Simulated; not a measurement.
Runs of the program on Pb. It takes space group Fm-3m (No. 225, cubic). Conventional cell: a = 4.950 Å, b = 4.950 Å, c = 4.950 Å, α = 90.00°, β = 90.00°, γ = 90.00°. Around Pb (site symmetry m-3m) lie 12 Pb at 3.50 Å.

```tsv
level	pressure (GPa)
LDA	-2.2
PBE	2.3
r2SCAN	1.1
PBEsol	(a)
```

Alike in all rows: task band structure; potentials or basis all-electron LAPW, scalar-relativistic; no spin polarisation; cell as given; k mesh 9 × 9 × 9; cutoff (eV) 154; smearing fermi-dirac 0.05 eV; basis error allowed 0.001 eV/atom.

Fill in the values left out.

(a) -0.6.

Time and hardware: 4 timed runs behind this took 4.5 to 6.6 s of wall time each, on one thread of Arm Neoverse V2. The hosts were shared with other jobs. The program was a development build.
